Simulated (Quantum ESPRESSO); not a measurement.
# WC (Qusongite) (P-6m2) in Quantum ESPRESSO: notebook

One crystal, WC (Qusongite), is run at these levels: AM05, SCAN; tasks: single point, equation of state, band structure.

Everything below comes from runs of Quantum ESPRESSO 7.5. Logs are shortened: lines on timing, memory, paths and dates and some standing lists are left out, and cuts for length are marked.

### Step 1. The structure

It takes space group P-6m2 (No. 187, hexagonal). The conventional cell has a = 2.907 Å, b = 2.907 Å, c = 2.837 Å, α = 90.00°, β = 90.00°, γ = 120.00°. Around W (site symmetry -6m2) lie 6 C at 2.20 Å. C (site symmetry -6m2) has 6 W at 2.20 Å as nearest neighbours.

### Step 2. Single point, AM05, spin-orbit coupling, no magnetisation, 9.75 Å³/atom

The input, pw.in:

```
&CONTROL
  calculation = 'scf'
  prefix = 'pwscf'
  outdir = './tmp'
  pseudo_dir = './pseudo'
  tprnfor = .true.
  tstress = .true.
  disk_io = 'nowf'
/
&SYSTEM
  ibrav = 0
  nat = 2
  ntyp = 2
  ecutwfc = 82
  nbnd = 30
  input_dft = 'XC-000I-000I-120L-135L-000I-000I'
  occupations = 'smearing'
  smearing = 'fd'
  degauss = 0.00367493
  noncolin = .true.
  lspinorb = .true.
/
&ELECTRONS
  conv_thr = 4d-10
  electron_maxstep = 120
  mixing_beta = 0.5
/
ATOMIC_SPECIES
W    183.8400 W.upf
C     12.0110 C.upf
CELL_PARAMETERS angstrom
   2.8471670250    0.0000000000    0.0000000000
  -1.4235835125    2.4657189725    0.0000000000
   0.0000000000    0.0000000000    2.7786939560
ATOMIC_POSITIONS crystal
W      0.0000000000    0.0000000000    0.0000000000
C      0.6666666667    0.3333333333    0.5000000000
K_POINTS automatic
10 10 9 0 0 0
```

Potentials or basis: PseudoDojo 0.4 FR PBE standard.

The run is started by

```bash
OMP_NUM_THREADS=1 pw.x -in pw.in > pw.out
```

pw.out:

```text
This program is part of the open-source Quantum ESPRESSO suite
     for quantum simulation of materials; please cite
         "P. Giannozzi et al., J. Phys.:Condens. Matter 21 395502 (2009);
         "P. Giannozzi et al., J. Phys.:Condens. Matter 29 465901 (2017);
         "P. Giannozzi et al., J. Chem. Phys. 152 154105 (2020);
     in publications or presentations arising from this work. More details at

     IMPORTANT: XC functional enforced from input :
     Exchange-correlation= XC-000I-000I-120L-135L-000I-000I
                           (   0   0 120 135   0   0   0)
     Any further DFT definition will be discarded
     Please, verify this is what you really want

     Message from routine setup:
     using ibrav=0 with symmetry is DISCOURAGED, use correct ibrav instead

     G-vector sticks info
     --------------------
     sticks:   dense  smooth     PW     G-vecs:    dense   smooth      PW
     Sum         649     649    199                13183    13183    2171

     Using Slab Decomposition

     bravais-lattice index     =            0
     lattice parameter (alat)  =       5.3804  a.u.
     unit-cell volume          =     131.6418 (a.u.)^3
     number of atoms/cell      =            2
     number of atomic types    =            2
     number of electrons       =        18.00
     number of Kohn-Sham states=           30
     kinetic-energy cutoff     =      82.0000  Ry
     charge density cutoff     =     328.0000  Ry
     scf convergence threshold =      4.0E-10
     mixing beta               =       0.5000
     number of iterations used =            8  plain     mixing
     Exchange-correlation= XC-000I-000I-120L-135L-000I-000I
                           (   0   0 120 135   0   0   0)
     Non magnetic calculation with spin-orbit

     celldm(1)=   5.380366  celldm(2)=   0.000000  celldm(3)=   0.000000
     celldm(4)=   0.000000  celldm(5)=   0.000000  celldm(6)=   0.000000

     crystal axes: (cart. coord. in units of alat)
               a(1) = (   1.000000   0.000000   0.000000 )
               a(2) = (  -0.500000   0.866025   0.000000 )
               a(3) = (   0.000000   0.000000   0.975950 )

     reciprocal axes: (cart. coord. in units 2 pi/alat)
               b(1) = (  1.000000  0.577350 -0.000000 )
               b(2) = (  0.000000  1.154701  0.000000 )
               b(3) = (  0.000000 -0.000000  1.024642 )

     PseudoPot. # 1 for W  read from file:
     W.upf
     Pseudo is Norm-conserving + core correction, Zval = 14.0
     Generated using ONCVPSP code by D. R. Hamann
     Using radial grid of 1396 points, 14 beta functions with:
                l(1) =   0
                l(2) =   0
                l(3) =   1
                l(4) =   1
                l(5) =   1
                l(6) =   1
                l(7) =   2
                l(8) =   2
                l(9) =   2
               l(10) =   2
               l(11) =   3
               l(12) =   3
               l(13) =   3
               l(14) =   3

     PseudoPot. # 2 for C  read from file:
     C.upf
     Pseudo is Norm-conserving + core correction, Zval =  4.0
     Generated using ONCVPSP code by D. R. Hamann
     Using radial grid of 1248 points,  6 beta functions with:
                l(1) =   0
                l(2) =   0
                l(3) =   1
                l(4) =   1
                l(5) =   1
                l(6) =   1

     atomic species   valence    mass     pseudopotential
     W                14.00   183.84000     W ( 1.00)
     C                 4.00    12.01100     C ( 1.00)

     12 Sym. Ops. (no inversion) found

   Cartesian axes

     site n.     atom                  positions (alat units)
         1        W      tau(   1) = (   0.0000000   0.0000000   0.0000000  )
         2        C      tau(   2) = (   0.5000000   0.2886751   0.4879752  )

     number of k points=    70  Fermi-Dirac smearing, width (Ry)=  0.0037
                       cart. coord. in units 2pi/alat
        k(    1) = (   0.0000000   0.0000000   0.0000000), wk =   0.0011111
        k(    2) = (   0.0000000   0.0000000   0.1138491), wk =   0.0022222
        k(    3) = (   0.0000000   0.0000000   0.2276983), wk =   0.0022222
        k(    4) = (   0.0000000   0.0000000   0.3415474), wk =   0.0022222
        k(    5) = (   0.0000000   0.0000000   0.4553965), wk =   0.0022222
        k(    6) = (   0.0000000   0.1154701   0.0000000), wk =   0.0066667
[... 62 lines left out ...]
        k(   69) = (   0.3000000   0.5196152   0.3415474), wk =   0.0133333
        k(   70) = (   0.3000000   0.5196152   0.4553965), wk =   0.0133333

     Dense  grid:    13183 G-vectors     FFT dimensions: (  32,  32,  32)

     WARNING: libxc functional with ID  120 depends
      on external parameters: check the user_guide of
      QE if you need to modify them or to check their
      default values.

     WARNING: libxc functional with ID  135 depends
      on external parameters: check the user_guide of
      QE if you need to modify them or to check their
      default values.

     Initial potential from superposition of free atoms

     starting charge      17.9994, renormalised to      18.0000
     Starting wfcs are   28 randomized atomic wfcs +    2 random wfcs

     Self-consistent Calculation

     iteration #  1     ecut=    82.00 Ry     beta= 0.50
     Davidson diagonalization with overlap
     ethr =  1.00E-02,  avg # of iterations =  5.3

     total energy              =    -163.48931939 Ry
     estimated scf accuracy    <       0.39511431 Ry

     iteration #  2     ecut=    82.00 Ry     beta= 0.50
     Davidson diagonalization with overlap
     ethr =  2.20E-03,  avg # of iterations =  2.0

     total energy              =    -163.61072333 Ry
     estimated scf accuracy    <       0.16201323 Ry

     iteration #  3     ecut=    82.00 Ry     beta= 0.50
     Davidson diagonalization with overlap
     ethr =  9.00E-04,  avg # of iterations =  1.1

     total energy              =    -163.64054622 Ry
     estimated scf accuracy    <       0.00187982 Ry

     iteration #  4     ecut=    82.00 Ry     beta= 0.50
     Davidson diagonalization with overlap
     ethr =  1.04E-05,  avg # of iterations =  4.9

     total energy              =    -163.64119649 Ry
     estimated scf accuracy    <       0.00012451 Ry

     iteration #  5     ecut=    82.00 Ry     beta= 0.50
     Davidson diagonalization with overlap
     ethr =  6.92E-07,  avg # of iterations =  2.6
[... 8 lines left out ...]
     total energy              =    -163.64120600 Ry
     estimated scf accuracy    <       0.00000024 Ry

     iteration #  7     ecut=    82.00 Ry     beta= 0.50
     Davidson diagonalization with overlap
     ethr =  1.36E-09,  avg # of iterations =  4.0

     total energy              =    -163.64120611 Ry
     estimated scf accuracy    <       0.00000009 Ry

     iteration #  8     ecut=    82.00 Ry     beta= 0.50
     Davidson diagonalization with overlap
     ethr =  5.12E-10,  avg # of iterations =  2.0

     total energy              =    -163.64120612 Ry
     estimated scf accuracy    <          1.6E-09 Ry

     iteration #  9     ecut=    82.00 Ry     beta= 0.50
     Davidson diagonalization with overlap
     ethr =  8.90E-12,  avg # of iterations =  2.8

     End of self-consistent calculation

          k = 0.0000 0.0000 0.0000 (  1653 PWs)   bands (ev):

   -51.4438 -51.4438 -22.6938 -22.6938 -12.9123 -12.9123 -12.7963 -12.7963
     6.9848   6.9848  17.2154  17.2154  18.1737  18.1737  18.4743  18.4743
    22.0456  22.0456  25.3046  25.3046  25.7019  25.7019  27.9205  27.9205
    28.0266  28.0266  28.6805  28.6805  36.8068  36.8069

          k = 0.0000 0.0000 0.1138 (  1653 PWs)   bands (ev):

   -51.4372 -51.4372 -22.7129 -22.7129 -13.0070 -13.0070 -12.7836 -12.7836
     7.3167   7.3167  17.0876  17.0876  18.2838  18.3600  18.6175  18.6175
    22.0248  22.0248  24.3602  24.3602  24.3957  24.8318  28.2535  28.5294
    28.5294  28.7166  28.8904  28.8904  37.4991  37.4991

          k = 0.0000 0.0000 0.2277 (  1659 PWs)   bands (ev):

   -51.4206 -51.4206 -22.7623 -22.7623 -13.2358 -13.2358 -12.7513 -12.7513
     8.2333   8.2333  16.3545  16.3545  18.6487  18.8236  19.0012  19.0012
    22.4775  22.4775  22.7450  23.0519  23.0519  23.2587  28.2330  28.4872
    28.4872  28.6840  29.4417  29.4417  38.5358  38.5358

          k = 0.0000 0.0000 0.3415 (  1653 PWs)   bands (ev):

   -51.4016 -51.4016 -22.8203 -22.8203 -13.4784 -13.4784 -12.7142 -12.7142
     9.5554   9.5554  14.9176  14.9176  19.1527  19.4454  19.4454  19.4571
    21.4654  21.8814  21.8814  22.0306  24.1785  24.1785  27.4440  27.5706
    27.5706  27.7702  30.3375  30.3375  37.2282  37.2282

          k = 0.0000 0.0000 0.4554 (  1660 PWs)   bands (ev):
[... 125 lines left out ...]
          k = 0.0000 0.4619 0.2277 (  1653 PWs)   bands (ev):

   -51.3482 -51.3482 -22.9577 -22.9576 -13.6499 -13.6479 -13.1271 -13.1267
    10.3703  10.5047  14.5789  14.5834  17.3983  17.8397  19.0925  19.1611
    20.2346  20.5422  25.2239  25.2875  25.9316  26.1541  28.6503  28.8843
    29.1465  29.2296  33.8824  33.9223  35.8662  36.2387

          k = 0.0000 0.4619 0.3415 (  1647 PWs)   bands (ev):

   -51.3298 -51.3298 -23.0013 -23.0012 -13.7312 -13.7292 -13.2099 -13.2092
    10.3903  10.4794  14.5997  14.7453  17.5460  18.0635  18.0734  18.1822
    20.9714  21.3622  25.5402  25.6502  26.0190  26.2036  29.1399  29.6761
    30.3650  30.5480  33.5641  33.7300  36.3321  36.9187

          k = 0.0000 0.4619 0.4554 (  1643 PWs)   bands (ev):

   -51.3178 -51.3178 -23.0307 -23.0307 -13.8138 -13.8131 -13.2258 -13.2255
    10.2987  10.3260  14.9371  15.0500  17.4945  17.5121  17.6485  17.9403
    21.3758  21.5512  25.9338  25.9564  27.0809  27.4770  28.8127  29.3124
    31.2829  31.3512  33.7392  33.8991  35.7695  36.0601

          k = 0.0000-0.5774 0.0000 (  1650 PWs)   bands (ev):

   -51.3629 -51.3629 -22.9298 -22.9298 -13.7061 -13.7061 -12.9276 -12.9276
    10.5505  10.5505  14.5828  14.5828  17.9881  17.9881  18.0568  18.0568
    21.4732  21.4732  24.4959  24.4959  26.7719  26.7719  27.4443  27.4443
    29.2445  29.2445  32.0107  32.0107  35.4634  35.4634

          k = 0.0000-0.5774 0.1138 (  1652 PWs)   bands (ev):

   -51.3566 -51.3566 -22.9435 -22.9434 -13.7042 -13.7032 -12.9939 -12.9938
    10.5787  10.7073  14.3755  14.4834  17.2731  17.4528  19.2332  19.3139
    20.5290  20.5386  25.2331  25.4984  26.6533  27.0063  27.2309  27.4030
    28.9374  29.1905  32.5037  32.7694  35.5683  35.6421

          k = 0.0000-0.5774 0.2277 (  1650 PWs)   bands (ev):

   -51.3405 -51.3405 -22.9791 -22.9790 -13.7183 -13.7162 -13.1336 -13.1333
    10.6205  10.7826  14.2137  14.2180  17.3065  17.7584  19.0239  19.0824
    20.5364  20.8055  25.7533  26.0759  26.3380  26.5605  28.3825  28.5197
    29.0047  29.3165  33.4026  33.5208  36.0544  36.1850

          k = 0.0000-0.5774 0.3415 (  1648 PWs)   bands (ev):

   -51.3222 -51.3222 -23.0212 -23.0211 -13.7824 -13.7802 -13.2296 -13.2289
    10.4270  10.5208  14.3894  14.5488  17.4828  17.9323  17.9337  18.0869
    21.6048  21.9368  25.8236  26.3601  26.5453  26.7874  28.9885  29.5814
    30.2234  30.4189  33.4454  33.5088  36.4299  36.8919

          k = 0.0000-0.5774 0.4554 (  1646 PWs)   bands (ev):

   -51.3102 -51.3102 -23.0497 -23.0496 -13.8529 -13.8521 -13.2550 -13.2547
    10.2027  10.2299  14.8845  15.0161  17.3305  17.3446  17.4803  17.7690
    22.2189  22.3613  26.7658  26.7768  27.2528  27.5933  29.0556  29.5573
    31.6424  31.7088  33.0989  33.1446  35.2495  35.3137

          k = 0.1000 0.1732 0.0000 (  1645 PWs)   bands (ev):

   -51.4222 -51.4222 -22.7566 -22.7546 -13.0761 -13.0700 -12.9042 -12.9035
     7.7957   7.8172  16.7924  16.8760  18.0628  18.0655  19.0141  19.1529
    20.3587  20.3831  25.0639  25.1879  26.4857  26.7149  27.3242  27.3836
    27.4356  27.7404  30.8093  30.8196  35.9786  36.0661

          k = 0.1000 0.1732 0.1138 (  1652 PWs)   bands (ev):

   -51.4157 -51.4157 -22.7742 -22.7722 -13.1083 -13.1063 -12.9488 -12.9439
     8.0847   8.1111  16.9486  17.0506  17.8555  17.8886  18.9688  19.1773
    20.1650  20.3509  23.8997  24.2086  26.0674  26.2965  27.6951  27.9638
    28.3210  28.6380  31.0778  31.1241  35.7056  35.7697

          k = 0.1000 0.1732 0.2277 (  1652 PWs)   bands (ev):

   -51.3992 -51.3992 -22.8198 -22.8179 -13.2881 -13.2854 -12.9553 -12.9462
     8.8635   8.8980  16.6367  16.6793  17.5805  17.7186  19.0781  19.2728
    20.3539  20.7003  22.5699  22.9826  25.3314  25.4799  28.0794  28.3795
    28.9983  29.3565  31.6848  31.7279  35.8914  35.9655

          k = 0.1000 0.1732 0.3415 (  1653 PWs)   bands (ev):

   -51.3804 -51.3804 -22.8735 -22.8716 -13.5144 -13.5113 -12.9219 -12.9124
     9.9165   9.9535  15.2290  15.2597  18.1616  18.3153  19.1506  19.2343
    20.4687  20.8654  22.1861  22.5009  25.4405  25.5449  27.5283  27.7287
    28.7696  29.0914  32.4969  32.5175  37.0540  37.1493
[... 232 lines left out ...]
          k = 0.3000 0.5196 0.2277 (  1654 PWs)   bands (ev):

   -51.3319 -51.3319 -23.0096 -22.9875 -13.6786 -13.5884 -13.3441 -13.3188
    10.8933  11.2505  15.4196  15.7528  16.6375  16.9150  17.2964  17.5306
    20.9081  21.0422  24.9918  25.1005  26.9163  27.1678  27.7111  28.0616
    30.5752  30.8171  35.0230  35.1035  36.7387  36.9520

          k = 0.3000 0.5196 0.3415 (  1643 PWs)   bands (ev):

   -51.3137 -51.3137 -23.0502 -23.0285 -13.6490 -13.6183 -13.5018 -13.4684
    10.7026  10.8818  14.7344  14.9081  16.2656  16.6690  18.6007  18.8315
    21.0001  21.1663  25.9705  26.0131  28.3063  28.6334  29.3758  29.5434
    30.4489  30.8136  33.1739  33.2622  35.7818  36.4503

          k = 0.3000 0.5196 0.4554 (  1635 PWs)   bands (ev):

   -51.3017 -51.3017 -23.0777 -23.0563 -13.7258 -13.7079 -13.5354 -13.4544
    10.5553  10.6161  14.2910  14.3889  15.9403  16.4477  19.8435  20.1335
    21.1243  21.3258  26.7424  26.7949  28.9160  29.0719  29.5118  29.9926
    31.9680  32.1790  32.2614  32.5692  34.2627  35.1092

     the Fermi energy is    21.9669 ev

!    total energy              =    -163.64120612 Ry
     estimated scf accuracy    <          5.7E-11 Ry
     smearing contrib. (-TS)   =      -0.00013498 Ry
     internal energy E=F+TS    =    -163.64107115 Ry

     The total energy is F=E-TS. E is the sum of the following terms:
     one-electron contribution =      -8.13853188 Ry
     hartree contribution      =      16.55981467 Ry
     xc contribution           =     -37.28844537 Ry
     ewald contribution        =    -134.77390857 Ry

     convergence has been achieved in   9 iterations

     Forces acting on atoms (cartesian axes, Ry/au):

     atom    1 type  1   force =     0.00000000    0.00000000    0.00000000
     atom    2 type  2   force =     0.00000000    0.00000000    0.00000000

     Total force =     0.000000     Total SCF correction =     0.000000

     Computing stress (Cartesian axis) and pressure

          total   stress  (Ry/bohr**3)                   (kbar)     P=      234.83
   0.00152610   0.00000000   0.00000000          224.50        0.00        0.00
   0.00000000   0.00152610   0.00000000            0.00      224.50        0.00
   0.00000000   0.00000000   0.00173684            0.00        0.00      255.50

=------------------------------------------------------------------------------=
   JOB DONE.
=------------------------------------------------------------------------------=
```

Wall time 74 s (1 thread of Arm Neoverse V2, shared host); peak memory 0.17 GiB.

What came out:

- Free energy: -2226.4520 eV
- Pressure: 23.5 GPa
- Band gap on the k mesh: none (metal or under the smearing width)

Caveat: the potentials were made for another functional, which shifts forces and pressure.

### Step 3. Single point, AM05, spin-orbit coupling, no magnetisation, 9.96 Å³/atom

Changes to pw.in since step 2:

```diff
@@ -31,5 +31,5 @@
 CELL_PARAMETERS angstrom
-   2.8471670250    0.0000000000    0.0000000000
-  -1.4235835125    2.4657189725    0.0000000000
-   0.0000000000    0.0000000000    2.7786939560
+   2.8672181576    0.0000000000    0.0000000000
+  -1.4336090788    2.4830837627    0.0000000000
+   0.0000000000    0.0000000000    2.7982628680
 ATOMIC_POSITIONS crystal
```

Potentials or basis: PseudoDojo 0.4 FR PBE standard.

The run is started by

```bash
OMP_NUM_THREADS=1 pw.x -in pw.in > pw.out
```

It took 75 s on 1 thread of Arm Neoverse V2, shared host; peak memory 0.17 GiB.

Results (log left out):

| Quantity | Value |
| --- | --- |
| Free energy | -2226.4996 eV |
| Pressure | 13.2 GPa |
| Band gap on the k mesh | none (metal or under the smearing width) |

Caveat: the potentials were made for another functional, which shifts forces and pressure.

### Step 4. Single point, AM05, spin-orbit coupling, no magnetisation, 10.17 Å³/atom

Changes to pw.in since step 3:

```diff
@@ -31,5 +31,5 @@
 CELL_PARAMETERS angstrom
-   2.8672181576    0.0000000000    0.0000000000
-  -1.4336090788    2.4830837627    0.0000000000
-   0.0000000000    0.0000000000    2.7982628680
+   2.8869927008    0.0000000000    0.0000000000
+  -1.4434963504    2.5002090195    0.0000000000
+   0.0000000000    0.0000000000    2.8175618425
 ATOMIC_POSITIONS crystal
```

The run is started by

```bash
OMP_NUM_THREADS=1 pw.x -in pw.in > pw.out
```

Wall time 75 s (1 thread of Arm Neoverse V2, shared host); peak memory 0.18 GiB.

Results (log left out):

```yaml
Free_energy: -2226.5220 eV
Pressure: 4.0 GPa
Band_gap_on_the_k_mesh: none (metal or under the smearing width)
```

Caveat: the potentials were made for another functional, which shifts forces and pressure.

### Step 5. Single point, AM05, spin-orbit coupling, no magnetisation, 10.38 Å³/atom

Changes to pw.in since step 4:

```diff
@@ -31,5 +31,5 @@
 CELL_PARAMETERS angstrom
-   2.8869927008    0.0000000000    0.0000000000
-  -1.4434963504    2.5002090195    0.0000000000
-   0.0000000000    0.0000000000    2.8175618425
+   2.9065000000    0.0000000000    0.0000000000
+  -1.4532500000    2.5171028361    0.0000000000
+   0.0000000000    0.0000000000    2.8366000000
 ATOMIC_POSITIONS crystal
```

The run is started by

```bash
OMP_NUM_THREADS=1 pw.x -in pw.in > pw.out
```

Run time: 76 s. Hardware: 1 thread of Arm Neoverse V2, shared host; peak memory 0.18 GiB.

The run converged. Its results:

```
Free energy            : -2226.5216 eV
Pressure               : -4.4 GPa
Band gap on the k mesh : none (metal or under the smearing width)
```

Caveat: the potentials were made for another functional, which shifts forces and pressure.

### Step 6. Single point, AM05, spin-orbit coupling, no magnetisation, 10.58 Å³/atom

Changes to pw.in since step 5:

```diff
@@ -31,5 +31,5 @@
 CELL_PARAMETERS angstrom
-   2.9065000000    0.0000000000    0.0000000000
-  -1.4532500000    2.5171028361    0.0000000000
-   0.0000000000    0.0000000000    2.8366000000
+   2.9257489053    0.0000000000    0.0000000000
+  -1.4628744527    2.5337728771    0.0000000000
+   0.0000000000    0.0000000000    2.8553859779
 ATOMIC_POSITIONS crystal
```

Potentials or basis: PseudoDojo 0.4 FR PBE standard.

The run is started by

```bash
OMP_NUM_THREADS=1 pw.x -in pw.in > pw.out
```

Wall time 76 s (1 thread of Arm Neoverse V2, shared host); peak memory 0.18 GiB.

Results (log left out):

| Quantity | Value |
| --- | --- |
| Free energy | -2226.5008 eV |
| Pressure | -11.8 GPa |
| Band gap on the k mesh | none (metal or under the smearing width) |

Caveat: the potentials were made for another functional, which shifts forces and pressure.

### Step 7. Single point, AM05, spin-orbit coupling, no magnetisation, 10.79 Å³/atom

Changes to pw.in since step 6:

```diff
@@ -31,5 +31,5 @@
 CELL_PARAMETERS angstrom
-   2.9257489053    0.0000000000    0.0000000000
-  -1.4628744527    2.5337728771    0.0000000000
-   0.0000000000    0.0000000000    2.8553859779
+   2.9447478072    0.0000000000    0.0000000000
+  -1.4723739036    2.5502264088    0.0000000000
+   0.0000000000    0.0000000000    2.8739279649
 ATOMIC_POSITIONS crystal
```

The run is started by

```bash
OMP_NUM_THREADS=1 pw.x -in pw.in > pw.out
```

Run time: 1.7 min. Hardware: 1 thread of Arm Neoverse V2, shared host; peak memory 0.19 GiB.

The run converged. Its results:

```
Free energy            : -2226.4616 eV
Pressure               : -18.5 GPa
Band gap on the k mesh : none (metal or under the smearing width)
```

Caveat: the potentials were made for another functional, which shifts forces and pressure.

(Continued in part 2 of 2.)
